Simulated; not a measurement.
# What a change of settings does to a run on ThP

The cell is COD entry 2300553, as deposited and not checked against the literature; nothing was relaxed. The listed cell was then made from it by scaling, straining or moving an atom.

First run: DFT, PBE, all-electron LAPW, scalar-relativistic.

```yaml
crystal:
  lattice:
    - [0.0, 2.9135, 2.9135]
    - [2.9135, 0.0, 2.9135]
    - [2.9135, 2.9135, 0.0]
  atoms:
    - { symbol: Th, position: [0.0, 0.0, 0.0194161661] }
    - { symbol: P, position: [0.5, 0.5, 0.5] }
kpoints:
  mp_grid: { grid: [12, 12, 12] }
scf:
  occupations: { method: fermi_dirac, width: 0.03 }
hamiltonian:
  xc: pbe
  pseudopotentials: { kind: all_electron, lapw: { basis_error: 0.00025 } }
output:
  forces: true
  stress: true
  eigenvalues: true
```

Result: converged; pressure 2.03 GPa; largest force 0.649 eV/Å; 10 SCF iterations.

No spin–orbit coupling, which matters for the heavy atoms here.

A second input differs as follows:

```diff
@@ -8,7 +8,8 @@
     - { symbol: P, position: [0.5, 0.5, 0.5] }
 kpoints:
-  mp_grid: { grid: [12, 12, 12] }
+  mp_grid: { grid: [12, 11, 13] }
 scf:
   occupations: { method: fermi_dirac, width: 0.03 }
+  max_iter: 60
 hamiltonian:
   xc: pbe
```

Task: What is wrong with it, and what does the program do?

Result: The fault is a mesh that breaks the symmetry. The run converged; energy at zero smearing +2.3 meV/atom from the first run; pressure 2.06 GPa; largest force 0.649 eV/Å; 10 SCF iterations. Such numbers aren't properties of the crystal. The log ends:
```
  P = ⅓ Tr σ = 2.0608 GPa (20.608 kbar)
--- Band table (eV; the first three rows and the last of 859) ---
  k-point 0: bands = ["-258.5208", "-166.3118", "-166.3102", "-166.3099", "-150.6608", "-101.1320", "-101.1318", "-101.1314", "-66.9122", "-66.9119", "-66.9102", "-66.9090", "-66.9074", "-22.4506", "-0.1546", "-0.1523", "-0.1463", "6.0037", "15.3712", "15.3755", "15.3837", "17.2473", "17.2719", "17.2797", "18.3300", "18.3817"]
  k-point 1: bands = ["-258.5208", "-166.3118", "-166.3102", "-166.3099", "-150.6608", "-101.1320", "-101.1318", "-101.1314", "-66.9122", "-66.9119", "-66.9102", "-66.9090", "-66.9074", "-22.4482", "-0.2252", "-0.1584", "-0.1528", "6.1300", "15.0629", "15.2112", "15.2230", "17.1975", "17.3327", "17.3541", "18.5304", "18.5459"]
  k-point 2: bands = ["-258.5208", "-166.3118", "-166.3102", "-166.3099", "-150.6608", "-101.1320", "-101.1318", "-101.1314", "-66.9122", "-66.9119", "-66.9102", "-66.9089", "-66.9074", "-22.4415", "-0.4176", "-0.1716", "-0.1660", "6.4750", "14.3949", "14.8227", "14.8324", "17.1192", "17.5622", "17.5754", "18.8571", "18.8653"]
  k-point 858: bands = ["-258.5208", "-166.3118", "-166.3102", "-166.3099", "-150.6608", "-101.1320", "-101.1318", "-101.1314", "-66.9122", "-66.9118", "-66.9101", "-66.9089", "-66.9074", "-22.3946", "-0.9117", "-0.4970", "-0.4675", "6.6539", "14.7744", "15.1704", "15.2638", "15.8341", "19.0045", "19.1077", "19.3251", "19.3315"]
```

Run times: of two timed runs behind this (inputs of 2 atoms), the shorter needed 80 s of wall time and the longer 4.1 min, on one thread of Intel Xeon Platinum 8488C (Sapphire Rapids). Launch command: `dft run input.yaml --threads 1 --pin off --max-ram 2048MiB --backend cpu --events-out ev --progress --plain --runs-dir out`. The hosts were shared, and the program was a development build.
